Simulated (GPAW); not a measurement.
# TePt (R-3m) in GPAW: equation of state with r2SCAN

Aim: the equation of state of TePt with r2SCAN.

Everything below comes from runs of GPAW 26.7.0. Logs are shortened: lines on timing, memory, paths and dates and some standing lists are left out, and cuts for length are marked. The log counts tension as positive stress, the text compression.

### 1 The structure

It takes space group R-3m (No. 166, trigonal). The conventional cell has a = 3.963 Å, b = 3.963 Å, c = 19.983 Å, α = 90.00°, β = 90.00°, γ = 120.00°. Pt (site symmetry 3m) is surrounded by 3 Te at 2.59 Å and 3 Pt at 2.72 Å. Te (site symmetry 3m) is surrounded by 3 Pt at 2.59 Å.

### 2 Equation of state, r2SCAN

Contents of run.py:

```python
from ase import Atoms
from ase.eos import EquationOfState
from ase.io import Trajectory
from ase.units import GPa
from ase.parallel import parprint
from gpaw import GPAW, PW

atoms = Atoms(['Pt', 'Pt', 'Te', 'Te'],
              cell=[[1.9815661262, 1.1440577364, 6.6610334788],
                    [-1.9815661262, 1.1440577364, 6.6610334788],
                    [0.0, -2.2881154728, 6.6610334788]],
              scaled_positions=[[0.1296666667, 0.1296666667, 0.1296666667],
                                [0.8703333333, 0.8703333333, 0.8703333333],
                                [0.402, 0.402, 0.402],
                                [0.598, 0.598, 0.598]],
              pbc=True)

traj = Trajectory('eos.traj', 'w')
volumes, energies = [], []
for x in [0.94, 0.96, 0.98, 1.0, 1.02, 1.04, 1.06]:
    a = atoms.copy()
    a.set_cell(atoms.cell * x**(1 / 3), scale_atoms=True)
    calc = GPAW(mode=PW(600),
                xc='MGGA_X_R2SCAN+MGGA_C_R2SCAN',
                kpts={'size': (5, 5, 5), 'gamma': True},
                occupations={'name': 'fermi-dirac', 'width': 0.05},
                nbands=39,
                convergence={'density': 1e-05, 'energy': 1e-05},
                maxiter=150,
                txt=f'eos-{x:.2f}.txt')
    a.calc = calc
    energies.append(a.get_potential_energy(force_consistent=True))
    volumes.append(a.get_volume())
    p = -a.get_stress()[:3].mean() / GPa
    calc.write(f'eos-{x:.2f}.gpw')
    traj.write(a)
    parprint(f'{x:.2f} {volumes[-1]:10.4f} A^3 {energies[-1]:14.6f} eV {p:9.3f} GPa', flush=True)

v0, e0, B = EquationOfState(volumes, energies, eos='birchmurnaghan').fit()
parprint(f'V0 = {v0:.4f} A^3, E0 = {e0:.6f} eV, B0 = {B / GPa:.2f} GPa')
```

Potentials or basis: GPAW PAW data sets (gpaw-data 1.2.1), pw.

Launch:

```console
OMP_NUM_THREADS=1 mpirun -n 4 gpaw python run.py
```

The program printed:

```text
__  _  _
 | _ |_)|_||  |
 |__||  | ||/\| - 26.7.0

Input parameters:
  mode=PW(ecut=600.0),
  convergence={'density': 1e-05, 'energy': 1e-05},
  kpts=MonkhorstPack(size=(5, 5, 5), gamma=True),
  maxiter=150,
  nbands=39,
  occupations=Occupations(name='fermi-dirac', width=0.05),
  xc=XC(name='MGGA_X_R2SCAN+MGGA_C_R2SCAN')

Diagonalizing LCAO Hamiltonian
Converting LCAO to pw mode

       Pt

       Te

       Te

       Pt

Atoms  # Å, Bohr magnetons
|   | symbol |         x |         y |         z |    initial magnetic moments |
|---|--------|-----------|-----------|-----------|-----------------------------|
| 0 |     Pt | -0.000000 | -0.000000 |  2.538247 | ( 0.0000,  0.0000,  0.0000) |
| 1 |     Pt | -0.000000 |  0.000000 | 17.036921 | ( 0.0000,  0.0000,  0.0000) |
| 2 |     Te | -0.000000 | -0.000000 |  7.869217 | ( 0.0000,  0.0000,  0.0000) |
| 3 |     Te | -0.000000 |  0.000000 | 11.705950 | ( 0.0000,  0.0000,  0.0000) |

Unit cell  # Å
| periodic |         x |         y |        z |  lengths |    angles |
|----------|-----------|-----------|----------|----------|-----------|
|      yes |  1.941115 |  1.120703 | 6.525056 | 6.899294 | 32.681558 |
|      yes | -1.941115 |  1.120703 | 6.525056 | 6.899294 | 32.681558 |
|      yes |  0.000000 | -2.241406 | 6.525056 | 6.899294 | 32.681558 |

Number of symmetries: 12
Symmetry operations  # r_c * U_cc + t_c -> r_c
|    | kind |            matrix            |
|----|------|------------------------------|
|  0 |  E   |  1, 0, 0,  0, 1, 0,  0, 0, 1 |
|  1 |  σ   |  1, 0, 0,  0, 0, 1,  0, 1, 0 |
|  2 |  σ   |  0, 1, 0,  1, 0, 0,  0, 0, 1 |
|  3 |  C3  |  0, 1, 0,  0, 0, 1,  1, 0, 0 |
|  4 |  C3  |  0, 0, 1,  1, 0, 0,  0, 1, 0 |
|  5 |  σ   |  0, 0, 1,  0, 1, 0,  1, 0, 0 |
|  6 |  C2  |  0, 0,-1,  0,-1, 0, -1, 0, 0 |
|  7 |  S6  |  0, 0,-1, -1, 0, 0,  0,-1, 0 |
|  8 |  S6  |  0,-1, 0,  0, 0,-1, -1, 0, 0 |
|  9 |  C2  |  0,-1, 0, -1, 0, 0,  0, 0,-1 |
| 10 |  C2  | -1, 0, 0,  0, 0,-1,  0,-1, 0 |
| 11 |  i   | -1, 0, 0,  0,-1, 0,  0, 0,-1 |

BZ-sampling:
  Number of BZ points: 125
  Number of IBZ points: 19

  Monkhorst-Pack size: [5, 5, 5]
  Monkhorst-Pack shift: [0, 0, 0]

K-points  # in reciprocal-cell coordinates
|     |                                coordinates |     weight |
|-----|--------------------------------------------|------------|
|   0 | (  0.00000000,   0.00000000,   0.00000000) | 0.00800000 |
|   1 | (  0.20000000,   0.00000000,  -0.20000000) | 0.04800000 |
|   2 | (  0.20000000,   0.00000000,   0.00000000) | 0.04800000 |
|   3 | (  0.20000000,   0.20000000,  -0.20000000) | 0.04800000 |
|   4 | (  0.20000000,   0.20000000,   0.00000000) | 0.04800000 |
|   5 | (  0.20000000,   0.20000000,   0.20000000) | 0.01600000 |
|   6 | (  0.40000000,  -0.20000000,  -0.20000000) | 0.04800000 |
|   7 | (  0.40000000,   0.00000000,  -0.40000000) | 0.04800000 |
|   8 | (  0.40000000,   0.00000000,  -0.20000000) | 0.09600000 |
|   9 | (  0.40000000,   0.00000000,   0.00000000) | 0.04800000 |
| ... |                                            |            |
|  18 | (  0.40000000,   0.40000000,   0.40000000) | 0.01600000 |

Plane wave coefficients: 2857
Cutoff: 600.0 eV

Spin-components: 1 (collinear spins)
Bands:           39
Projectors:      22
Spin-degeneracy: 2
Datatype:        complex128

Parallelization:
  kpt:    4
  domain: 1
  band:   1

Density:
  Valence electrons: 44.0
  Components: 1
  Grid points: [40 40 40]
  Charge: 0.0  # |e|

Potential:
  Grid points: [40 40 40]

species:
  Pt:
    name:    Platinum
    Z:       78.0
    valence: 16
    core:    62
    charge:  0.0  # [|e|]
    compensation charges:
      type: gauss
      rc: 0.41  # [Å]
      lmax: 2
    cutoffs:
      filter: 2.26  # [Å]
      core: 2.26  # [Å]
    projectors
    | kind |    occ | energy [eV] | rcut [Å] |
    |------|--------|-------------|----------|
    |   6s |  1.000 |      -5.628 |    1.307 |
    |   5p |  6.000 |     -56.051 |    1.371 |
    |   6p |  0.000 |      -0.845 |    1.371 |
    |   5d |  9.000 |      -6.153 |    1.307 |
    |    s |        |      21.583 |    1.307 |
    |    d |        |      21.058 |    1.307 |

    Using partial waves for Pt as LCAO basis

  Te:
    name:    Tellurium
    Z:       52.0
    valence: 6
    core:    46
    charge:  0.0  # [|e|]
    compensation charges:
      type: gauss
      rc: 0.36  # [Å]
      lmax: 2
    cutoffs:
      filter: 2.09  # [Å]
      core: 3.17  # [Å]
    projectors
    | kind |    occ | energy [eV] | rcut [Å] |
    |------|--------|-------------|----------|
    |   5s |  2.000 |     -15.089 |    1.180 |
    |   5p |  4.000 |      -5.955 |    1.196 |
    |    s |        |      12.123 |    1.180 |
    |    p |        |      21.256 |    1.196 |
    |    d |        |       0.000 |    1.238 |

    Using partial waves for Te as LCAO basis

Reference energy: -1370332.092403  # eV

eigensolver:
  PPCG
  Converge bands: occupied
  niter=2

density mixing:
  MSR1-Mixer
  Pratt-step length: 0.05
  Maximum mixing coefficient: 0.75
  Old densities: 10
  SVD Regularization: 0.005
  Good broyden scale: 1.0
  Trust region scale: 1.0
  Backstep threshold: 4.0
  History deletion threshold: 6.0
  Fourier metric: weight=20.0, sigma=0.015

occupation numbers:
  Fermi-Dirac:
    width: 0.0500  # eV

poisson solver:
  ecut: 4800.0  # eV

xc functional:
  name: MGGA_X_R2SCAN+MGGA_C_R2SCAN with 2 nearest neighbor stencil

convergence criteria:
- Maximum integral of absolute [dens]ity change: 1e-05 electrons / valence electron
- Maximum [total energy] change in last 3 cyles: 1e-05 eV / valence electron
- Maximum integral of absolute [eigenst]ate change: 4e-08 eV^2 / valence electron
maximum number of iterations: 150

SCF iterations
|iter     | |      energy | eigst |  dens |
|---------|-|-------------|-------|-------|
|iter:   1| |  -90.521989 | +0.55 |       |
|iter:   2| |  -82.278422 | -1.18 | -1.24 |
|iter:   3| |  -82.129901 | -2.22 | -1.29 |
|iter:   4| |  -82.095748 | -2.73 | -1.56 |
|iter:   5| |  -82.086286 | -3.40 | -1.92 |
|iter:   6| |  -82.083482 | -3.44 | -2.13 |
|iter:   7| |  -82.084606 | -4.70 | -2.53 |
|iter:   8| |  -82.084839 | -4.94 | -2.92 |
|iter:   9| |  -82.084844c| -6.76 | -4.00 |
|iter:  10| |  -82.084844c| -7.85c| -4.48 |
|iter:  11| |  -82.084844c| -7.91c| -5.06c|

Converged in 11 steps
Energy contributions relative to reference atoms: (reference = -1370332.092403)

Energy contributions:
  Kinetic:          28.050367
  Coulomb:         -25.335841
  Zero:             -1.439675
  External:          0.000000
  Xc:              -83.352296
  Entropy:          -0.014796
  Spinorbit:         0.000000
  ----------------------------
  Free energy:     -82.092242
  Extrapolated:    -82.084844

dipole moment: (-0.000000, 0.000000, -0.000548)  # |e|*Ang

Fermi level: 9.439
Eigenvalues  # (at kpt = [0.000, 0.000, 0.000])
| band index |      eig [eV] | occ [0-2] |
|------------|---------------|-----------|
|          0 |       -45.267 |     2.000 |
|        ... |               |           |
|         11 |         3.830 |     2.000 |
|         12 |         3.831 |     2.000 |
|         13 |         4.356 |     2.000 |
|         14 |         5.889 |     2.000 |
|         15 |         5.891 |     2.000 |
|         16 |         6.963 |     2.000 |
[... 8 lines left out ...]
|         25 |        14.572 |     0.000 |
|         26 |        15.946 |     0.000 |
|        ... |               |           |
|         38 |        22.345 |     0.000 |

No gap
No difference between direct/indirect transitions

Stress tensor  # eV/Ang^3
|         x |         y |         z |
|-----------|-----------|-----------|
| -0.074521 |  0.000000 |  0.000000 |
|  0.000000 | -0.074521 |  0.000000 |
|  0.000000 |  0.000000 | -0.064815 |

# Writing to eos-0.94.gpw (mode='')
```

Run time: 13 min. Hardware: 4 MPI ranks of Arm Neoverse V1, shared host; peak memory 1.1 GiB.

What came out:

```
Equilibrium volume                        : 22.98 Å³/atom (rough: see the caveat)
Bulk modulus at fixed shape and positions : 123 GPa (rough)
```

Energy against volume, from the lowest point:
| volume (Å³/atom) | energy (meV/atom) |
| --- | --- |
| 21.292 | 55.75 |
| 21.745 | 28.53 |
| 22.198 | 10.87 |
| 22.651 | 1.68 |
| 23.104 | 0.00 |
| 23.557 | 5.01 |
| 24.010 | 15.93 |

Caveat: the k mesh is coarse (spacing up to 0.37 Å⁻¹), so the values aren't converged; the cell was scaled at fixed shape and fractional positions, which overstates the stiffness of a crystal with free parameters, most of all of layers and chains; the PAW data sets were made with another functional, which shifts forces and pressure a little; the program warned that so skewed a cell can give wrong results. Spin-orbit coupling is left out, which matters for the levels of Pt, Te.
